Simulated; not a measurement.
Ba2H3I:

```
Ba I H
1.0
     4.53640    0.00000    0.00000
    -2.26820    3.92864    0.00000
     0.00000    0.00000    8.11955
Ba I H
2 1 3
Direct
  0.33333 0.66667 0.31528
  0.66667 0.33333 0.68472
  0.00000 0.00000 0.00000
  0.00000 0.00000 0.50000
  0.33333 0.66667 0.64390
  0.66667 0.33333 0.35610
```

The cell comes from a database or a generator and needn't be the stable form of this composition.

```yaml
Program: an electronic-structure code
Task: single point
Functional: PBE
Potentials_or_basis: built-in PAW
Cutoff: "420 eV (not typed: the program's choice for these potentials)"
k_mesh: 7 × 7 × 4
Occupations: fermi-dirac, width 0.05 eV
Spin: no spin polarisation
```

On this cell: pressure -0.3 GPa; largest force 0.060 eV/Å; band gap on the k mesh 2.37 eV, indirect (least direct gap 2.68 eV).

The same run follows on a disturbed copy (atoms moved at random, drawn with an rms of 0.05 Å):

```
CELL_PARAMETERS angstrom
4.53640 0.00000 0.00000
-2.26820 3.92864 0.00000
0.00000 0.00000 8.11955
ATOMIC_POSITIONS crystal
Ba 0.32861 0.66809 0.31300
Ba 0.66903 0.33636 0.68945
I 0.00659 0.00108 0.99874
H 0.99785 0.99326 0.50280
H 0.33463 0.66303 0.64664
H 0.66589 0.34142 0.35601
```

Problem. What does the disturbed cell give?

Solution. The energy moves by +2.4 meV/atom; pressure -0.4 GPa; largest force 0.270 eV/Å; band gap on the k mesh 2.22 eV, indirect (least direct gap 2.65 eV).

Forces in eV/Å, atoms in the order of the input:
```
Ba   0.048  0.038  0.251
Ba   0.014 -0.040 -0.266
I   -0.045  0.006  0.058
H   -0.006  0.029 -0.022
H   -0.028  0.040 -0.047
H    0.017 -0.073  0.027
```

Stress tensor (GPa, compression positive):
```
-0.30  0.04 -0.03
 0.04 -0.41  0.00
-0.03  0.00 -0.39
```

Caveats: odd divisions of the mesh miss points on the zone boundary, where band edges often lie, so the gap on the mesh can be too wide; spin-orbit coupling is left out, which moves the levels of the heavy elements.

A k mesh can miss the band edges.

Run times: of two timed runs behind this (PBE single point; inputs of 6 atoms), the shorter took 3.4 s of wall time and the longer 28 s, on 2 threads of Arm Neoverse V2. Launch command: `dft run input.yaml --threads 2 --pin off --max-ram 5120MiB --backend cpu --events-out ev --progress --plain --runs-dir out`. The hosts were shared with other jobs. The program was a development build.
